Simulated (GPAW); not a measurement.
# CdTe (P6_3mc) in GPAW: notebook

The runs below take CdTe through single point, with LDA, PBEsol.

Program: GPAW 26.7.0. These are calculated values, not measurements. Logs are shortened: lines on timing, memory, paths and dates and some standing lists are left out, and cuts for length are marked. The log counts tension as positive stress, the text compression.

### Step 1. The structure

The structure is hexagonal, space group P6_3mc (No. 186). Conventional cell: a = 4.633 Å, b = 4.633 Å, c = 7.602 Å, α = 90.00°, β = 90.00°, γ = 120.00°. Te (site symmetry 3m) is surrounded by 4 Cd at 2.84 to 2.85 Å. Around Cd (site symmetry 3m) lie 4 Te at 2.84 to 2.85 Å.

Measurements of this composition are mostly on another form, of space group No. 216.

### Step 2. Single point, LDA

run.py reads:

```python
from ase import Atoms
from ase.dft.bandgap import bandgap
from ase.io import write
from ase.units import GPa
from gpaw import GPAW, PW

atoms = Atoms(['Te', 'Te', 'Cd', 'Cd'],
              cell=[[4.6332671542, 0.0, 0.0],
                    [-2.3166335771, 4.012527058, 0.0],
                    [0.0, 0.0, 7.60243218]],
              scaled_positions=[[0.6666666667, 0.3333333333, 0.87463544],
                                [0.3333333333, 0.6666666667, 0.37463544],
                                [0.6666666667, 0.3333333333, 0.50036456],
                                [0.3333333333, 0.6666666667, 0.00036456]],
              pbc=True)

calc = GPAW(mode=PW(450),
            xc='LDA',
            kpts={'size': (6, 6, 3), 'gamma': True},
            occupations={'name': 'fermi-dirac', 'width': 0.05},
            nbands=31,
            maxiter=120,
            txt='gpaw.txt')
atoms.calc = calc
energy = atoms.get_potential_energy()
forces = atoms.get_forces()
stress = atoms.get_stress()
calc.write('gs.gpw')
write('result.traj', atoms)
print(f'Energy: {energy:.6f} eV')
print('Forces (eV/A):')
print(forces.round(4))
print('Stress (GPa):', (stress / GPa).round(3))
print('Fermi level:', round(calc.get_fermi_level(), 4), 'eV')
print(f'Gap: {bandgap(calc)[0]:.4f} eV, direct: {bandgap(calc, direct=True)[0]:.4f} eV')
```

Potentials or basis: the program's PAW data sets (release 1.2.1) made for this functional, pw.

On the command line:

```
$ OMP_NUM_THREADS=1 python run.py
```

gpaw.txt:

```text
__  _  _
 | _ |_)|_||  |
 |__||  | ||/\| - 26.7.0

Input parameters:
  mode=PW(ecut=450.00000000000006),
  kpts=MonkhorstPack(size=(6, 6, 3), gamma=True),
  maxiter=120,
  nbands=31,
  occupations=Occupations(name='fermi-dirac', width=0.05),
  xc=XC(name='LDA')

Diagonalizing LCAO Hamiltonian
Converting LCAO to pw mode

             Te

        Te   Cd

        Cd

Atoms  # Å, Bohr magnetons
|   | symbol |         x |        y |        z |    initial magnetic moments |
|---|--------|-----------|----------|----------|-----------------------------|
| 0 |     Te |  2.316634 | 1.337509 | 6.649357 | ( 0.0000,  0.0000,  0.0000) |
| 1 |     Te | -0.000000 | 2.675018 | 2.848141 | ( 0.0000,  0.0000,  0.0000) |
| 2 |     Cd |  2.316634 | 1.337509 | 3.803988 | ( 0.0000,  0.0000,  0.0000) |
| 3 |     Cd | -0.000000 | 2.675018 | 0.002772 | ( 0.0000,  0.0000,  0.0000) |

Unit cell  # Å
| periodic |         x |        y |        z |  lengths |     angles |
|----------|-----------|----------|----------|----------|------------|
|      yes |  4.633267 | 0.000000 | 0.000000 | 4.633267 |  90.000000 |
|      yes | -2.316634 | 4.012527 | 0.000000 | 4.633267 |  90.000000 |
|      yes |  0.000000 | 0.000000 | 7.602432 | 7.602432 | 120.000000 |

Number of symmetries: 6
Symmetry operations  # r_c * U_cc + t_c -> r_c
|   | kind |            matrix            |
|---|------|------------------------------|
| 0 |  σ   |  1, 1, 0,  0,-1, 0,  0, 0, 1 |
| 1 |  E   |  1, 0, 0,  0, 1, 0,  0, 0, 1 |
| 2 |  C3  |  0, 1, 0, -1,-1, 0,  0, 0, 1 |
| 3 |  σ   |  0,-1, 0, -1, 0, 0,  0, 0, 1 |
| 4 |  σ   | -1, 0, 0,  1, 1, 0,  0, 0, 1 |
| 5 |  C3  | -1,-1, 0,  1, 0, 0,  0, 0, 1 |

BZ-sampling:
  Number of BZ points: 108
  Number of IBZ points: 17

  Monkhorst-Pack size: [6, 6, 3]
  Monkhorst-Pack shift: [0.08333333333333333, 0.08333333333333333, 0.0]

K-points  # in reciprocal-cell coordinates
|     |                                coordinates |     weight |
|-----|--------------------------------------------|------------|
|   0 | (  0.00000000,   0.00000000,   0.00000000) | 0.00925926 |
|   1 | (  0.00000000,   0.00000000,   0.33333333) | 0.01851852 |
|   2 | (  0.16666667,   0.00000000,  -0.33333333) | 0.05555556 |
|   3 | (  0.16666667,   0.00000000,   0.00000000) | 0.05555556 |
|   4 | (  0.16666667,   0.00000000,   0.33333333) | 0.05555556 |
|   5 | (  0.33333333,  -0.16666667,   0.00000000) | 0.05555556 |
|   6 | (  0.33333333,  -0.16666667,   0.33333333) | 0.11111111 |
|   7 | (  0.33333333,   0.00000000,  -0.33333333) | 0.05555556 |
|   8 | (  0.33333333,   0.00000000,   0.00000000) | 0.05555556 |
|   9 | (  0.33333333,   0.00000000,   0.33333333) | 0.05555556 |
| ... |                                            |            |
|  16 | (  0.50000000,   0.50000000,   0.33333333) | 0.05555556 |

Plane wave coefficients: 3075
Cutoff: 450.00000000000006 eV

Spin-components: 1 (collinear spins)
Bands:           31
Projectors:      22
Spin-degeneracy: 2
Datatype:        complex128

Parallelization:
  kpt:    1
  domain: 1
  band:   1

Density:
  Valence electrons: 36.0
  Components: 1
  Grid points: [24 24 40]
  Charge: 0.0  # |e|

Potential:
  Grid points: [24 24 40]

species:
  Te:
    name:    Tellurium
    Z:       52.0
    valence: 6
    core:    46
    charge:  0.0  # [|e|]
    compensation charges:
      type: gauss
      rc: 0.36  # [Å]
      lmax: 2
    cutoffs:
      filter: 2.09  # [Å]
      core: 3.17  # [Å]
    projectors
    | kind |    occ | energy [eV] | rcut [Å] |
    |------|--------|-------------|----------|
    |   5s |  2.000 |     -15.337 |    1.180 |
    |   5p |  4.000 |      -6.113 |    1.196 |
    |    s |        |      11.875 |    1.180 |
    |    p |        |      21.098 |    1.196 |
    |    d |        |       0.000 |    1.238 |

    Using partial waves for Te as LCAO basis

  Cd:
    name:    Cadmium
    Z:       48.0
    valence: 12
    core:    36
    charge:  0.0  # [|e|]
    compensation charges:
      type: gauss
      rc: 0.38  # [Å]
      lmax: 2
    cutoffs:
      filter: 2.12  # [Å]
      core: 2.62  # [Å]
    projectors
    | kind |    occ | energy [eV] | rcut [Å] |
    |------|--------|-------------|----------|
    |   5s |  2.000 |      -5.950 |    1.191 |
    |   5p |  0.000 |      -1.328 |    1.228 |
    |   4d | 10.000 |     -11.904 |    1.164 |
    |    s |        |      21.261 |    1.191 |
    |    p |        |      25.883 |    1.228 |
    |    d |        |      15.307 |    1.164 |

    Using partial waves for Cd as LCAO basis

Reference energy: -673346.925590  # eV

eigensolver:
  PPCG
  Converge bands: occupied
  niter=2

density mixing:
  MSR1-Mixer
  Pratt-step length: 0.05
  Maximum mixing coefficient: 0.75
  Old densities: 10
  SVD Regularization: 0.005
  Good broyden scale: 1.0
  Trust region scale: 1.0
  Backstep threshold: 4.0
  History deletion threshold: 6.0
  Fourier metric: weight=20.0, sigma=0.015

occupation numbers:
  Fermi-Dirac:
    width: 0.0500  # eV

poisson solver:
  ecut: 3600.0000000000005  # eV

xc functional:
  name: None

convergence criteria:
- Maximum [total energy] change in last 3 cyles: 0.0005 eV / valence electron
- Maximum integral of absolute [dens]ity change: 0.0001 electrons / valence electron
- Maximum integral of absolute [eigenst]ate change: 4e-08 eV^2 / valence electron
maximum number of iterations: 120

SCF iterations
|iter     | |      energy | eigst |  dens |
|---------|-|-------------|-------|-------|
|iter:   1| |  -12.936852 | -0.44 |       |
|iter:   2| |  -12.845962 | -2.34 | -1.27 |
|iter:   3| |  -12.484177 | -1.63 | -1.32 |
|iter:   4| |  -12.473831 | -3.39 | -1.80 |
|iter:   5| |  -12.471618c| -3.72 | -2.28 |
|iter:   6| |  -12.471617c| -5.45 | -2.98 |
|iter:   7| |  -12.471620c| -6.67 | -3.53 |
|iter:   8| |  -12.471619c| -7.17 | -4.10c|
|iter:   9| |  -12.471619c| -7.69c| -4.80c|

Converged in 9 steps
Energy contributions relative to reference atoms: (reference = -673346.925590)

Energy contributions:
  Kinetic:          24.358675
  Coulomb:         -23.055611
  Zero:              0.493641
  External:          0.000000
  Xc:              -14.268220
  Entropy:          -0.000207
  Spinorbit:         0.000000
  ----------------------------
  Free energy:     -12.471723
  Extrapolated:    -12.471619

dipole moment: (-0.000074, -0.000136, -20.001022)  # |e|*Ang

Fermi level: 3.295
Eigenvalues  # (at kpt = [0.000, 0.000, 0.000])
| band index |      eig [eV] | occ [0-2] |
|------------|---------------|-----------|
|          0 |        -8.021 |     2.000 |
|        ... |               |           |
|         10 |        -4.810 |     2.000 |
|         11 |        -4.516 |     2.000 |
|         12 |        -1.265 |     2.000 |
|         13 |         2.298 |     2.000 |
|         14 |         2.298 |     2.000 |
|         15 |         2.981 |     1.996 |
[... 8 lines left out ...]
|         24 |         8.684 |     0.000 |
|         25 |        10.096 |     0.000 |
|        ... |               |           |
|         30 |        11.932 |     0.000 |

Gap: 0.434 eV
Transition (v -> c):
  (s=0, k=0, n=17, [0.00, 0.00, 0.00]) -> (s=0, k=0, n=18, [0.00, 0.00, 0.00])
No difference between direct/indirect transitions

Forces  # eV/Ang
|        x |       y |        z |
|----------|---------|----------|
|  0.00000 | 0.00000 |  0.00826 |  # Te   0
| -0.00000 | 0.00000 |  0.00818 |  # Te   1
|  0.00000 | 0.00000 | -0.00844 |  # Cd   2
| -0.00000 | 0.00000 | -0.00801 |  # Cd   3

Stress tensor  # eV/Ang^3
|         x |         y |         z |
|-----------|-----------|-----------|
|  0.023324 | -0.000000 | -0.000000 |
| -0.000000 |  0.023324 | -0.000000 |
| -0.000000 | -0.000000 |  0.023478 |

# Writing to gs.gpw (mode='')
```

stdout:

```text
Energy: -12.471619 eV
Forces (eV/A):
[[ 0.      0.      0.0083]
 [-0.      0.      0.0082]
 [ 0.      0.     -0.0084]
 [-0.      0.     -0.008 ]]
Stress (GPa): [ 3.737  3.737  3.762 -0.    -0.    -0.   ]
Fermi level: 3.295 eV
Gap: 0.4337 eV, direct: 0.4337 eV
```

Wall time 28 s (1 thread of Intel Xeon Platinum 8259CL at 2.50GHz (Skylake/Cascade Lake), shared host); peak memory 0.2 GiB.

Results:

```
Free energy            : -12.4717 eV
Pressure               : -3.7 GPa
Largest force          : 0.008 eV/Å
Band gap on the k mesh : 0.43 eV, direct
```

Forces on the atoms (eV/Å):
```
Te   0.000  0.000  0.008
Te   0.000  0.000  0.008
Cd   0.000  0.000 -0.008
Cd   0.000  0.000 -0.008
```

Levels at points of the mesh, in eV from the valence-band top:
```tsv
k point	band 14	band 15	band 16	band 17	band 18	band 19	band 20	band 21	band 22	band 23
(0.00, 0.00, 0.00)	-0.76	-0.76	-0.07	0.00	0.00	0.43	1.44	4.46	4.46	4.67
(0.50, 0.50, 0.00)	-3.72	-2.60	-1.78	-1.37	-0.75	2.34	2.46	3.99	5.12	5.34
```

Caveat: the cutoff is short for stress and forces, so pressures can be off by a GPa or more; spin-orbit coupling is left out, which moves the levels of the heavy elements.

### Step 3. Single point, PBEsol

run.py: that of step 2 with these lines changed.

```diff
@@ -4,3 +4,5 @@
 from ase.units import GPa
-from gpaw import GPAW, PW
+from gpaw import GPAW, PW, setup_paths
+
+setup_paths.insert(0, '.')
 
@@ -17,3 +19,3 @@
 calc = GPAW(mode=PW(450),
-            xc='LDA',
+            xc='PBEsol',
             kpts={'size': (6, 6, 3), 'gamma': True},
```

Potentials or basis: PAW data sets generated in the run's folder for this functional, pw.

On the command line:

```
$ gpaw-setup -f PBEsol Cd Te
$ OMP_NUM_THREADS=1 python run.py
```

gpaw.txt:

```text
__  _  _
 | _ |_)|_||  |
 |__||  | ||/\| - 26.7.0

Input parameters:
  mode=PW(ecut=450.00000000000006),
  kpts=MonkhorstPack(size=(6, 6, 3), gamma=True),
  maxiter=120,
  nbands=31,
  occupations=Occupations(name='fermi-dirac', width=0.05),
  xc=XC(name='PBEsol')

Diagonalizing LCAO Hamiltonian
Converting LCAO to pw mode

             Te

        Te   Cd

        Cd

Atoms  # Å, Bohr magnetons
|   | symbol |         x |        y |        z |    initial magnetic moments |
|---|--------|-----------|----------|----------|-----------------------------|
| 0 |     Te |  2.316634 | 1.337509 | 6.649357 | ( 0.0000,  0.0000,  0.0000) |
| 1 |     Te | -0.000000 | 2.675018 | 2.848141 | ( 0.0000,  0.0000,  0.0000) |
| 2 |     Cd |  2.316634 | 1.337509 | 3.803988 | ( 0.0000,  0.0000,  0.0000) |
| 3 |     Cd | -0.000000 | 2.675018 | 0.002772 | ( 0.0000,  0.0000,  0.0000) |

Unit cell  # Å
| periodic |         x |        y |        z |  lengths |     angles |
[... 163 lines left out ...]
Energy contributions:
  Kinetic:          27.528397
  Coulomb:         -25.998805
  Zero:              0.561019
  External:          0.000000
  Xc:              -13.492097
  Entropy:          -0.000060
  Spinorbit:         0.000000
  ----------------------------
  Free energy:     -11.401546
  Extrapolated:    -11.401516

dipole moment: (-0.000072, -0.000136, -19.886458)  # |e|*Ang

Fermi level: 3.546
Eigenvalues  # (at kpt = [0.000, 0.000, 0.000])
| band index |      eig [eV] | occ [0-2] |
|------------|---------------|-----------|
|          0 |        -7.783 |     2.000 |
|        ... |               |           |
|         10 |        -4.620 |     2.000 |
|         11 |        -4.319 |     2.000 |
|         12 |        -1.056 |     2.000 |
|         13 |         2.476 |     2.000 |
|         14 |         2.476 |     2.000 |
|         15 |         3.160 |     1.999 |
[... 8 lines left out ...]
|         24 |         8.885 |     0.000 |
|         25 |        10.392 |     0.000 |
|        ... |               |           |
|         30 |        12.181 |     0.000 |

Gap: 0.584 eV
Transition (v -> c):
  (s=0, k=0, n=17, [0.00, 0.00, 0.00]) -> (s=0, k=0, n=18, [0.00, 0.00, 0.00])
No difference between direct/indirect transitions

Forces  # eV/Ang
|        x |       y |        z |
|----------|---------|----------|
|  0.00000 | 0.00000 |  0.00504 |  # Te   0
| -0.00000 | 0.00000 |  0.00489 |  # Te   1
|  0.00000 | 0.00000 | -0.00514 |  # Cd   2
| -0.00000 | 0.00000 | -0.00468 |  # Cd   3

Stress tensor  # eV/Ang^3
|        x |         y |        z |
|----------|-----------|----------|
| 0.013692 | -0.000000 | 0.000000 |
| 0.000000 |  0.013692 | 0.000000 |
| 0.000000 |  0.000000 | 0.013931 |

# Writing to gs.gpw (mode='')
```

stdout:

```text
Energy: -11.401516 eV
Forces (eV/A):
[[ 0.      0.      0.005 ]
 [-0.      0.      0.0049]
 [ 0.      0.     -0.0051]
 [-0.      0.     -0.0047]]
Stress (GPa): [ 2.194  2.194  2.232  0.     0.    -0.   ]
Fermi level: 3.5464 eV
Gap: 0.5836 eV, direct: 0.5836 eV
```

It took 23 s on 1 thread of Intel Xeon Platinum 8488C (Sapphire Rapids), shared host; peak memory 0.2 GiB.

Results:

```
Free energy            : -11.4015 eV
Pressure               : -2.2 GPa
Largest force          : 0.005 eV/Å
Band gap on the k mesh : 0.58 eV, direct
```

Forces on the atoms (eV/Å):
```
Te   0.000  0.000  0.005
Te   0.000  0.000  0.005
Cd   0.000  0.000 -0.005
Cd   0.000  0.000 -0.005
```

Caveat: the cutoff is short for stress and forces, so pressures can be off by a GPa or more; spin-orbit coupling is left out, which moves the levels of the heavy elements. Expect the measured gap to be larger: semilocal functionals such as PBEsol lack the derivative discontinuity.
